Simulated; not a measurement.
An input and the part of its output that reports the observables at the nuclei.

The cell is a Materials Project structure (computed, not necessarily an observed phase), taken as it stands.

```yaml
crystal:
  lattice:
    - [4.350995, -2.498464, 0.0]
    - [4.350995, 2.498464, 0.0]
    - [-0.029654, 0.0, 11.131611]
  atoms:
    - { symbol: Al, position: [0.535799, 0.999934, 0.165064] }
    - { symbol: Al, position: [6.6e-05, 0.464201, 0.834936] }
    - { symbol: Ga, position: [0.466598, 0.533402, 0.5] }
    - { symbol: P, position: [0.466079, 0.533921, 0.0] }
    - { symbol: P, position: [0.534817, 0.000416, 0.669222] }
    - { symbol: P, position: [0.999584, 0.465183, 0.330778] }
    - { symbol: O, position: [0.408822, 0.896588, 0.563398] }
    - { symbol: O, position: [0.879016, 0.705176, 0.228391] }
    - { symbol: O, position: [0.705993, 0.418467, 0.898034] }
    - { symbol: O, position: [0.103412, 0.591178, 0.436602] }
    - { symbol: O, position: [0.294824, 0.120984, 0.771609] }
    - { symbol: O, position: [0.581533, 0.294007, 0.101966] }
    - { symbol: O, position: [0.415877, 0.842254, 0.050073] }
    - { symbol: O, position: [0.843207, 0.734864, 0.717492] }
    - { symbol: O, position: [0.74452, 0.402996, 0.375104] }
    - { symbol: O, position: [0.157746, 0.584123, 0.949927] }
    - { symbol: O, position: [0.265136, 0.156793, 0.282508] }
    - { symbol: O, position: [0.597004, 0.25548, 0.624896] }
kpoints:
  mp_grid: { grid: [5, 5, 2] }
scf:
  occupations: { method: fermi_dirac, width: 0.02 }
hamiltonian:
  xc: pbe
  pseudopotentials: { kind: paw }
output:
  forces: true
  stress: true
  populations: true
  efg:
    quadrupole_moments_barn: { Al: 0.1466, Ga: 0.107, O: -0.02558 }
    contact_densities: true
```

```sh
dft run input.yaml --threads 1 --pin off --max-ram 2560MiB --backend cpu --events-out ev --progress --plain --runs-dir out
```

Of the output, the block on the nuclei alone is shown; the set-up, the SCF iterations, energies, forces and stress are cut. One atom of each set with nearly equal values is shown.

```
--- PAW observables at the nuclei: V_zz in 10²¹ V/m², potentials from the cell's mean, atoms counted from 1 ---
  atom   1  Al V_zz =    +1.175581   η = 0.4416   by run symmetry: allowed   C_q = +4.1672 MHz
            electrostatic potential = -1225.245275 V   contact ρ = 10078.888344 e/Å³
  atom   3  Ga V_zz =    +2.645511   η = 0.1800   by run symmetry: allowed   C_q = +6.8446 MHz
            electrostatic potential = -4126.669115 V   contact ρ = 187380.989882 e/Å³
  atom   4  P  V_zz =    +0.706412   η = 0.7521   by run symmetry: allowed
            electrostatic potential = -1487.014541 V   contact ρ = 16006.276231 e/Å³
  atom   5  P  V_zz =    +0.485336   η = 0.5351   by run symmetry: allowed
            electrostatic potential = -1487.039355 V   contact ρ = 16006.624567 e/Å³
  atom   7  O  V_zz =   +12.093542   η = 0.3616   by run symmetry: allowed   C_q = -7.4801 MHz
            electrostatic potential = -618.735513 V   contact ρ = 2155.177975 e/Å³
  atom   8  O  V_zz =   +10.897971   η = 0.1947   by run symmetry: allowed   C_q = -6.7406 MHz
            electrostatic potential = -618.928320 V   contact ρ = 2154.463411 e/Å³
  atom   9  O  V_zz =   +10.870790   η = 0.1640   by run symmetry: allowed   C_q = -6.7238 MHz
            electrostatic potential = -618.923470 V   contact ρ = 2154.368075 e/Å³
  atom  13  O  V_zz =   +10.868569   η = 0.1383   by run symmetry: allowed   C_q = -6.7224 MHz
            electrostatic potential = -618.886760 V   contact ρ = 2154.404807 e/Å³
  atom  14  O  V_zz =   +10.851330   η = 0.1097   by run symmetry: allowed   C_q = -6.7118 MHz
            electrostatic potential = -618.892298 V   contact ρ = 2154.513520 e/Å³
  atom  15  O  V_zz =   +11.944736   η = 0.3278   by run symmetry: allowed   C_q = -7.3881 MHz
            electrostatic potential = -618.749013 V   contact ρ = 2155.298653 e/Å³
```

The run took 24 s of wall time (24 s of CPU time) and 0.71 GiB at its peak, on 1 thread of Intel Xeon Platinum 8559C (Emerald Rapids) (x86_64; 32 cores open to the job, memory cap 2.5 GiB, no GPU), a shared host with a load of 0.3 a core.
